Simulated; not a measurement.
# Ti2Pd: levels along high-symmetry lines

```
Ti Pd
1.0
    -1.54500    1.54500    5.02700
     1.54500   -1.54500    5.02700
     1.54500    1.54500   -5.02700
Ti Pd
2 1
Cartesian
  0.0000 0.0000 3.4184
  0.0000 0.0000 6.6356
  0.0000 0.0000 0.0000
```

Atom numbers follow the list: Ti1, Ti2, Pd3.

Conventional cell: a = 3.090 Å, b = 3.090 Å, c = 10.054 Å, α = 90.00°, β = 90.00°, γ = 90.00°. Ti (atom 1) has 4 Pd at 2.71 Å and 8 Ti at 2.84 to 3.09 Å as nearest neighbours. Pd (atom 3) is surrounded by 8 Ti at 2.71 Å and 4 Pd at 3.09 Å.

The geometry is COD entry 1522585, unchecked; take it as a test cell.

Spin polarisation is left out, and whether a magnetic state lies lower isn't shown here.

Computed with DFT, PBEsol, all-electron LAPW, scalar-relativistic.

Settings: a Γ-centred 16×16×16 k mesh, Fermi–Dirac smearing of 0.05 eV, basis error target 0.5 meV/atom, no spin polarisation.

Points in fractions of the reciprocal vectors of this cell: Γ (0, 0, 0), X (0, 0, 0.5), P (0.25, 0.25, 0.25), N (0, 0.5, 0), M (0.5, 0.5, -0.5), S (0.274, 0.726, -0.274), S0 (-0.274, 0.274, 0.274). The path runs Γ–X–P–N–Γ–M–S–S0–Γ. Energies are in eV from the Fermi level; (×n) counts levels within 4 meV of each other, which need not be degenerate by symmetry.

(1) Is there a gap?

(2) List the levels between -8 and 1 eV at the symmetry points.

Results:

(1) none: bands cross the Fermi level, a metal.

(2) 
Γ: -7.05, -4.95, -4.80, -3.24 (×2), -2.86, -2.60, -1.43, 0.86
X: -5.20, -4.39, -4.34, -4.05, -1.91, -1.84, -1.52, -0.73, -0.69, -0.67
P: -5.17, -4.36 (×2), -4.11, -1.91, -1.80, -1.32 (×2), -0.69, 0.32 (×2)
N: -5.05, -4.80, -3.78, -3.59, -3.43, -2.96, -0.93, -0.57, -0.44, 0.48, 0.55, 0.93
M: -6.02, -5.07, -4.73, -4.62, -3.28 (×2), -2.84, -0.72, 0.38, 0.43, 0.59 (×2)
S: -5.05, -4.84, -3.77, -3.71, -3.45, -2.73, -1.12, -0.64, -0.32, 0.33, 0.68, 0.83
S0: -5.05, -4.84, -3.77, -3.71, -3.45, -2.73, -1.12, -0.64, -0.32, 0.33, 0.68, 0.83

Time and hardware: the run behind this (3 atoms in its input) took 4.1 min of wall time on one thread of Arm Neoverse V2, with a peak memory of 1.6 GiB. Command: `dft run input.yaml --threads 1 --pin off --max-ram 4096MiB --backend cpu --events-out ev --progress --plain --runs-dir out`. The host was shared, so the time is rough. The program was a development build.
